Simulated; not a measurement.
Born–Oppenheimer molecular dynamics of a 20-atom CdPSe$_{3}$ cell at 26.42 Å³/atom, computed with an electronic-structure code: Langevin thermostat at 1580 K, 124 steps of 3.0 fs, friction 0.03 1/fs. The run is short and the cell small, so it isn't an equilibrium average.

```yaml
crystal:
  lattice:
    - [7.860404, 0.092889, -0.010648]
    - [0.092889, 8.014867, 0.012719]
    - [-0.010648, 0.012719, 8.388568]
  atoms:
    - { symbol: Cd, position: [0.4313757639, 0.9857001331, 0.8590960456] }
    - { symbol: Cd, position: [0.5236164408, 0.4342164363, 0.8018576971] }
    - { symbol: Cd, position: [0.9923008692, 0.1436973612, 0.8818997825] }
    - { symbol: Cd, position: [0.1301770991, 0.807814191, 0.0157862329] }
    - { symbol: P, position: [0.1672462894, 0.0906045159, 0.1685982047] }
    - { symbol: P, position: [0.2471468576, 0.8799693387, 0.3360691849] }
    - { symbol: P, position: [0.0751568083, 0.5459097155, 0.6163373283] }
    - { symbol: P, position: [0.4139089484, 0.1787719583, 0.3057828516] }
    - { symbol: Se, position: [0.5501610245, 0.9698564155, 0.2524520494] }
    - { symbol: Se, position: [0.3841470154, 0.3157001451, 0.043455596] }
    - { symbol: Se, position: [0.2454804683, 0.6119520322, 0.2333840713] }
    - { symbol: Se, position: [0.910422363, 0.8294896742, 0.6053216284] }
    - { symbol: Se, position: [0.824452677, 0.8616560843, 0.8830453033] }
    - { symbol: Se, position: [0.2963747341, 0.7370466189, 0.6387327679] }
    - { symbol: Se, position: [0.9313135376, 0.4605578136, 0.8362106009] }
    - { symbol: Se, position: [0.9219012202, 0.1060490008, 0.490433631] }
    - { symbol: Se, position: [0.9984524244, 0.6002453499, 0.3431690654] }
    - { symbol: Se, position: [0.296678248, 0.2509193687, 0.6835695845] }
    - { symbol: Se, position: [0.5640028327, 0.7100188662, 0.0057328334] }
    - { symbol: Se, position: [0.788172359, 0.1148677148, 0.2053940055] }
  symmetry: { detect: false }
basis:
  ecutwfc: 420
kpoints:
  mp_grid: { grid: [1, 1, 1], shift: [0.25, 0.25, 0.25] }
hamiltonian:
  xc: pbesol
scf:
  occupations: { method: fermi_dirac, width: 0.1362 }
  lower_state_search: "off"
  convergence: { dr2_threshold: 1.0e-06 }
output:
  forces: true
  stress: true
md:
  timestep: 3.0
  n_steps: 124
  ensemble: nvt_langevin
  friction: 0.03
  temperature: 1580.0
  initial_velocities: maxwell_boltzmann
  seed: 26913
```

```bash
dft run input.yaml --threads 2 --pin off --max-ram 5120MiB --backend cpu --events-out ev --progress --plain --runs-dir out
```

Theory: DFT PBEsol, scalar-relativistic, plane waves, PAW.

6 frames, positions in Å (not wrapped into the cell) and forces in eV/Å:

```xyz
20
Lattice="7.860 0.093 -0.011 0.093 8.015 0.013 -0.011 0.013 8.389" Properties=species:S:1:pos:R:3:forces:R:3 pbc="T T T" time_fs=0.0 temperature_K=1501 free_energy_over_first_frame_eV=0.000
Cd    3.473    7.951    7.215   -0.310    0.250   -0.180
Cd    4.148    3.539    6.726    1.030    1.570   -0.640
Cd    7.804    1.255    7.389    0.320    0.560   -0.290
Cd    1.098    6.487    0.141   -0.060    0.010   -1.290
P     1.321    0.744    1.414    0.000    0.510    0.660
P     2.021    7.080    2.828   -0.180    1.020    0.980
P     0.635    4.390    5.176    0.830   -0.150    0.290
P     3.267    1.475    2.563   -2.830    3.940    0.570
Se    4.412    7.828    2.124    1.100   -4.460    0.030
Se    3.048    2.567    0.364   -0.450   -1.130    1.170
Se    1.984    4.930    1.963    3.410   -0.710   -1.220
Se    7.227    6.741    5.079   -0.770   -0.120   -0.080
Se    6.551    6.994    7.410    0.350    0.260    0.320
Se    2.391    5.943    5.364    0.640   -0.530    0.170
Se    7.354    3.788    7.011   -1.110   -0.200    0.390
Se    7.251    0.942    4.106    0.230    0.150   -0.610
Se    7.900    4.908    2.876   -3.790   -0.660    0.830
Se    2.348    2.047    5.734   -0.210   -0.710   -0.500
Se    4.499    5.743    0.051   -0.670   -0.660   -0.660
Se    6.204    0.996    1.716    2.490    1.080    0.060
20
Lattice="7.860 0.093 -0.011 0.093 8.015 0.013 -0.011 0.013 8.389" Properties=species:S:1:pos:R:3:forces:R:3 pbc="T T T" time_fs=75.0 temperature_K=1367 free_energy_over_first_frame_eV=-0.341
Cd    3.416    8.168    7.109    0.450   -1.240    0.640
Cd    4.301    3.594    6.687    0.780    1.030    0.390
Cd    7.777    1.283    7.523    1.000    0.210   -1.360
Cd    0.870    6.432    0.071   -0.330   -1.020   -0.930
P     0.830    0.411    1.474    1.560    0.140    0.220
P     2.151    7.172    2.869   -0.690   -0.010    0.140
P     0.838    3.925    5.102   -0.260    1.240    0.140
P     3.555    2.294    2.510    0.810   -0.340    1.120
Se    4.204    8.098    2.183   -0.590   -0.160    0.580
Se    2.957    2.475    0.447   -0.670    0.000   -0.560
Se    2.127    4.712    1.460    0.630    0.990    0.610
Se    7.165    6.596    4.889   -0.240   -0.370   -0.360
Se    6.433    7.289    7.242   -0.750   -0.870   -0.130
Se    2.438    5.728    5.341   -0.210   -1.170    0.190
Se    7.059    3.566    7.641   -0.800    1.510   -0.720
Se    7.024    0.848    4.184    0.020    0.110    0.340
Se    7.169    4.816    2.917    0.830    0.150    0.350
Se    2.394    2.095    5.741   -0.210    0.110   -1.010
Se    4.359    5.899    0.277   -0.790   -0.590   -0.940
Se    6.636    1.205    1.666   -0.560    0.280    1.300
20
Lattice="7.860 0.093 -0.011 0.093 8.015 0.013 -0.011 0.013 8.389" Properties=species:S:1:pos:R:3:forces:R:3 pbc="T T T" time_fs=150.0 temperature_K=1632 free_energy_over_first_frame_eV=-1.198
Cd    3.612    8.371    7.264    0.250   -0.890    0.130
Cd    4.329    3.806    6.427    0.150    0.120    0.330
Cd    7.588    1.295    7.213    0.350    1.150   -0.520
Cd    0.616    6.144   -0.084   -0.290   -0.710   -0.190
P     1.259    0.294    1.091   -1.170    0.630    0.220
P     1.725    6.842    2.896    0.640    0.530   -0.660
P     0.846    4.082    5.619   -1.820   -1.060    0.100
P     3.563    2.090    2.960    0.230   -0.720   -1.230
Se    3.961    7.864    2.497   -0.400   -0.380    1.170
Se    2.937    2.227    0.638   -0.420    0.390    0.590
Se    2.091    4.785    1.539    0.370    0.770    0.250
Se    6.907    6.155    4.634   -0.110    0.660    0.180
Se    6.370    7.167    7.175   -0.980   -0.380   -0.080
Se    2.289    5.479    5.055    2.060    1.450   -0.220
Se    6.739    3.748    7.833   -0.100   -0.460   -0.650
Se    6.982    0.968    4.379   -0.070   -0.890   -0.770
Se    7.051    4.908    2.754    0.080   -0.110   -1.010
Se    2.278    2.246    5.515    0.380   -0.420    0.640
Se    4.213    5.704   -0.029   -0.440    0.590    0.240
Se    6.798    1.160    1.551    1.280   -0.270    1.470
20
Lattice="7.860 0.093 -0.011 0.093 8.015 0.013 -0.011 0.013 8.389" Properties=species:S:1:pos:R:3:forces:R:3 pbc="T T T" time_fs=222.0 temperature_K=1532 free_energy_over_first_frame_eV=-1.123
Cd    3.879    8.314    7.220   -2.680    1.220   -0.300
Cd    4.699    3.996    6.365   -1.360   -0.220   -0.780
Cd    7.426    1.495    7.231    1.230    0.890   -0.510
Cd    0.418    6.035   -0.461    0.490   -0.430    0.100
P     0.796    0.116    1.055    1.810   -0.050   -0.860
P     1.489    7.094    2.898    1.580   -0.710    0.090
P     0.296    4.192    5.649    0.560    0.120   -1.020
P     3.631    2.226    2.825   -0.040   -1.500   -0.430
Se    3.716    7.789    2.293   -0.070    0.580    1.400
Se    2.805    2.258    0.703   -0.130    0.530   -0.030
Se    1.958    5.014    1.712   -0.060    0.420   -0.360
Se    6.684    5.827    4.666   -0.490    0.100    0.460
Se    6.106    7.526    7.238    1.460   -1.380   -0.190
Se    2.127    5.574    5.042   -0.470   -0.180    0.520
Se    6.744    3.863    7.852    0.590    0.030    0.290
Se    6.686    1.252    4.228    0.200   -0.250    0.740
Se    7.145    5.021    2.573   -0.010   -0.290   -0.560
Se    2.544    2.378    5.533    0.960   -0.440    0.510
Se    4.177    5.788   -0.133   -0.930    0.140    0.920
Se    6.958    1.013    1.957   -2.660    1.410    0.010
20
Lattice="7.860 0.093 -0.011 0.093 8.015 0.013 -0.011 0.013 8.389" Properties=species:S:1:pos:R:3:forces:R:3 pbc="T T T" time_fs=297.0 temperature_K=1467 free_energy_over_first_frame_eV=-2.046
Cd    3.467    8.262    7.264    0.070    0.130    0.030
Cd    4.715    4.222    5.938   -0.110   -0.220    0.390
Cd    7.570    1.586    7.141    0.060    0.290   -0.440
Cd    0.746    6.214   -0.637   -0.390   -0.190    0.080
P     0.759    0.393    1.112   -0.510   -0.140    0.310
P     1.387    7.278    2.973    0.020   -0.180   -0.930
P     0.422    4.053    4.966   -0.740    0.870   -0.150
P     3.354    2.126    2.657    0.150    0.220   -0.910
Se    3.557    7.938    2.360    0.310    0.650    1.330
Se    2.499    2.696    0.300   -0.070   -0.670    1.890
Se    2.118    5.167    1.455   -0.790    0.190    0.650
Se    6.147    6.074    4.686    0.690   -0.750   -0.480
Se    6.183    7.430    7.229    0.010    0.180   -0.290
Se    1.744    5.878    5.300    0.520   -0.380    0.110
Se    7.008    3.966    7.829   -0.350    0.120   -0.520
Se    6.712    0.792    4.495    0.070   -0.110   -0.850
Se    7.087    5.078    2.517   -0.100    0.000    1.060
Se    2.563    2.511    5.993   -0.060    0.070   -0.870
Se    3.965    6.029    0.304    0.870   -0.270   -0.980
Se    6.518    0.989    1.859    0.350    0.200    0.570
20
Lattice="7.860 0.093 -0.011 0.093 8.015 0.013 -0.011 0.013 8.389" Properties=species:S:1:pos:R:3:forces:R:3 pbc="T T T" time_fs=372.0 temperature_K=1411 free_energy_over_first_frame_eV=-1.951
Cd    3.349    8.283    7.024   -0.470    1.430   -0.500
Cd    4.561    4.298    5.831   -0.040   -0.300    0.650
Cd    7.331    1.356    7.185   -0.010    1.430   -0.830
Cd    0.797    6.317   -0.652   -0.400   -0.320   -0.260
P     0.505    0.601    0.924    0.240   -0.490    1.590
P     1.223    7.131    2.632   -0.440    2.090    0.040
P     0.390    4.512    4.696    0.010   -0.200    0.270
P     3.471    2.232    2.527    0.490   -0.420    0.140
Se    3.392    7.998    2.890    0.090    0.940    0.370
Se    2.691    2.642    0.537   -0.360   -0.600    0.120
Se    2.204    5.518    1.548   -0.280   -2.370   -0.370
Se    6.281    5.880    4.647    0.160   -0.010   -0.360
Se    5.982    7.341    7.417    1.220   -0.270   -0.840
Se    2.103    6.097    5.095   -0.950   -0.580    0.280
Se    7.219    3.881    7.624   -0.290    0.060   -0.530
Se    6.710    0.613    4.375    0.270    0.060    1.110
Se    6.933    4.882    2.447    0.170    0.470    0.760
Se    2.542    2.743    5.812    0.340   -0.720    0.120
Se    3.965    6.225    0.029   -0.180   -0.580    0.260
Se    6.109    0.706    2.271    0.440    0.370   -2.010
```

Over the second half the temperature averages 1579 K and the pressure (kinetic part included, positive in compression) 0.1 GPa. Mean square displacements at the end: Cd 0.56 Å², P 0.37 Å², Se 0.54 Å² (from the start of this run, the atoms' common shift taken off).

One k point is coarse for so small a cell, so forces and above all the pressure are rough.

Time: 3.6 min on 2 threads of AMD EPYC 9R45 96-Core Processor (Zen 5), with other jobs on the host, peak memory 0.97 GiB.